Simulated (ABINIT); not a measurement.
The system is AlAs.

```
As Al
1.0
     4.00239    0.00000    0.00000
    -2.00120    3.46617    0.00000
     0.00000    0.00000    6.57780
As Al
2 2
Cartesian
  2.0012 1.1554 5.7577
  0.0000 2.3108 2.4688
  2.0012 1.1554 3.2934
  0.0000 2.3108 0.0045
```

Measurements of this composition are mostly on another form, of space group No. 216.

```yaml
Program: ABINIT 10.8.3 (patched build)
Task: single point
Functional: PBE
Potentials_or_basis: JTH PAW PBE v2.0
Cutoff: 408 eV
k_mesh: 8 × 8 × 4
Occupations: fermi-dirac, width 0.05 eV
Spin: no spin polarisation
```

On this cell: pressure 2.1 GPa; largest force 0.010 eV/Å; band gap on the k mesh 1.75 eV, indirect (least direct gap 1.78 eV).

The same run follows on a disturbed copy (atoms moved at random, drawn with an rms of 0.05 Å):

```
As Al
1.0
     4.00239    0.00000    0.00000
    -2.00120    3.46617    0.00000
     0.00000    0.00000    6.57780
As Al
2 2
Direct
  0.67165 0.33932 0.86776
  0.32765 0.67014 0.37589
  0.66243 0.32383 0.50738
  0.33011 0.65858 0.00039
```

Problem. What does the disturbed cell give?

Solution. The energy moves by +15.4 meV/atom; pressure 2.2 GPa; largest force 0.969 eV/Å; band gap on the k mesh 1.65 eV, indirect (least direct gap 1.71 eV).

Forces in eV/Å, atoms in the order of the input:
```
As  -0.043 -0.382  0.889
As   0.246 -0.402 -0.020
Al  -0.230  0.392 -0.847
Al   0.027  0.393 -0.022
```

Stress tensor (GPa, compression positive):
```
 1.46  0.44 -0.19
 0.44  1.41  0.89
-0.19  0.89  3.85
```

A k mesh can miss the band edges.

Timing: of two timed runs behind this (PBE single point; inputs of 4 atoms), the shorter took 44 s of wall time and the longer 3.1 min, on one thread of Arm Neoverse V1. Launch command: `abinit run.abi > log 2>&1`. The hosts were shared with other jobs, which can slow a run.
